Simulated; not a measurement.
Eu on a Zn site in ZnS: two starts of the same cell (charge +1)

Level of theory: PBE+U (Eu 6 eV), collinear spin, scalar-relativistic; plane waves to 420 eV (PAW set soft_2), k-mesh 2×2×2 shifted by half a step.

The host crystal:

```
Zn S
1.0
     0.00000    2.72118    2.72118
     2.72118    0.00000    2.72118
     2.72118    2.72118    0.00000
Zn S
1 1
Direct
  0.00000 0.00000 0.00000
  0.25000 0.25000 0.25000
```

The dopant sits at (0.000, 0.000, 0.000) in fractions of that cell, in a supercell of 32 atoms (matrix rows [[-1,-1,3],[-1,-1,-1],[3,-1,-1]]). Both runs start Eu with the same moment, and its neighbours at different places; then the atoms relax.

```tsv
start	starting moment on Eu (μB)	final moment along the start's (μB)	moment of the cell (μB)	4f electrons (Löwdin, with covalent weight)	nearest neighbours (Å)	gap on the mesh (eV)	carrier in a band of the host
first (2.72 Å to the neighbours)	6	6.71	6.00	6.9	4 S at 2.73	0.00	yes
second (2.83 Å to the neighbours)	6	6.72	6.00	6.9	4 S at 2.73	0.00	yes
```

Problem. Which start ends lower?

Solution. Neither: both end within 0.01 eV.

Caveats: a carrier lies in a band of the host or at its edge, so the energy may hold band filling; bands were filled unevenly over the k points at some point of the run; open f or d shells may hold a state above the lowest; the supercell is small; the atoms kept the symmetry of the start, so a distorted state could lie lower.

Run times: 7 of the runs behind this took 0.79 to 68 s of wall time each (median 6.8 s), on 8 threads of Arm Neoverse V1. Of these: PBE cell relaxation (2 atoms), 1.5 s; PBE single point (32 atoms), 6.8 s; PBE phonon run, 6.8 s; PBE+U relaxation (3 runs, 32 atoms), 51 to 68 s each. This isn't a like-for-like benchmark. The machines were shared, so the times are rough. The program was a development build.
